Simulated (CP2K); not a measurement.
# BeSe under changes of volume

One of the cells (16.290 Å³/atom); the others are scaled copies at fixed shape and fractional positions:

```
CELL_PARAMETERS angstrom
3.58503 0.00000 0.00000
1.79252 3.10473 0.00000
1.79252 1.03491 2.92717
ATOMIC_POSITIONS crystal
Se 0.75000 0.75000 0.75000
Be 0.00000 0.00000 0.00000
```

| Item | Value |
| --- | --- |
| Program | CP2K 2026.2 |
| Functional | PBEsol |
| Potentials or basis | POTENTIAL_UZH Se GTH-PBE-q6, Be GTH-PBE-q4; TZVP-MOLOPT-PBE-GTH basis |
| Density cutoff | 11565 eV |
| k mesh | 9 × 9 × 9 |
| Occupations | fermi-dirac, width 0.01 eV |
| Spin | no spin polarisation |

```csv
volume (Å³/atom),energy over the lowest point (meV/atom),pressure (GPa),gap on the mesh (eV)
15.313,72.06,12.4,3.15
15.639,?,?,?
15.965,31.53,7.7,3.27
16.290,18.02,5.6,3.33
16.616,8.48,3.8,3.38
16.942,2.60,2.1,3.43
17.268,0.00,0.5,3.48
```

**Question.** What does the run at 15.639 Å³/atom give?

**Answer.** Energy over the lowest point 49.40 meV/atom; pressure 9.9 GPa; gap on the mesh 3.21 eV.

Worked out: A Birch-Murnaghan fit of order 3 (a polynomial in V^(-2/3)) to the other rows has its minimum at 17.38 Å³/atom, just outside them, with B0 = V·E''(V) = 77 GPa and B' = 3.7. It gives 49.40 meV/atom at 15.639 Å³/atom, against the run's 49.40, and -dE/dV = 9.9 GPa, against 9.9. A straight line through the other rows of the gap, of slope 2.74 eV per unit of ln V, gives 3.21 eV, against the run's 3.21.

Energies are extrapolated to zero smearing.

Caveats: the potentials were made for another functional, which shifts forces and pressure; an odd mesh through Γ misses points on the zone boundary, where band edges often lie; the basis of atomic orbitals isn't converged, which shifts pressures, moduli and gaps. Spin-orbit coupling on Se is left out.

Cost: 7 timed runs behind this (PBEsol single point; inputs of 2 atoms) needed 13 to 17 s of wall time each (median 14 s), on one thread of Intel Xeon Platinum 8488C (Sapphire Rapids). Launch command: `OMP_NUM_THREADS=1 cp2k.psmp -i bese_eos.inp -o bese_eos.out`. The hosts were shared with other jobs.
